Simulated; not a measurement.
**HfCo: levels along high-symmetry lines**

```
CELL_PARAMETERS angstrom
3.16400 0.00000 0.00000
0.00000 3.16400 0.00000
0.00000 0.00000 3.16400
ATOMIC_POSITIONS crystal
Hf 0.50000 0.50000 0.50000
Co 0.00000 0.00000 0.00000
```

Atoms are numbered in the order listed.

Conventional cell: a = 3.164 Å, b = 3.164 Å, c = 3.164 Å, α = 90.00°, β = 90.00°, γ = 90.00°. Hf (atom 1) has 8 Co at 2.74 Å as nearest neighbours. Co (atom 2) has 8 Hf at 2.74 Å as nearest neighbours.

The cell is COD entry 1525530, as deposited and not checked against the literature; nothing was relaxed.

Other magnetic orders may lie lower; this is the state that the run reached.

No spin–orbit coupling, which matters for the heavy atoms here.

Level of theory: DFT, PBE, all-electron LAPW, scalar-relativistic.

Sampling and basis: a Γ-centred 13×13×13 k mesh, Fermi–Dirac smearing of 0.08 eV, basis error target 0.5 meV/atom, spin-polarised from start moments Co2 2 μB, ending with a cell moment of 0.85 μB.

Points in fractions of the reciprocal vectors of this cell: Γ (0, 0, 0), X (0, 0.5, 0), M (0.5, 0.5, 0), R (0.5, 0.5, 0.5). The path joins them by straight lines in the order Γ–X–M–Γ–R–X–R–M; legs that retrace an earlier one aren't tabulated. Energies are in eV from the Fermi level.

(1) List the spin-down levels at R between -14 and 6.5 eV.

(2) List the spin-down levels at M between -14 and 6.5 eV.

(3) List the spin-up levels at Γ between -14 and 6.5 eV.

(4) What is the band gap?

Results:

(1) -11.90 (×3), -11.89, -11.86 (×3), -2.49 (×3), -1.94 (×3), 0.01 (×2), 4.82.

(2) -11.92 (×2), -11.87 (×3), -11.85 (×2), -4.58, -3.90, -2.19 (×2), -0.02, 0.22, 0.63 (×2), 1.64, 4.17 (×2), 6.49.

(3) -11.88 (×3), -11.87 (×3), -11.86, -8.21, -4.14 (×2), -1.84 (×3), 0.68 (×2), 5.20 (×3).

(4) none: bands cross the Fermi level, a metal.

Cost: the run behind this (2 atoms in its input) took 1.7 min of wall time on one thread (processor not recorded). The program was a development build.
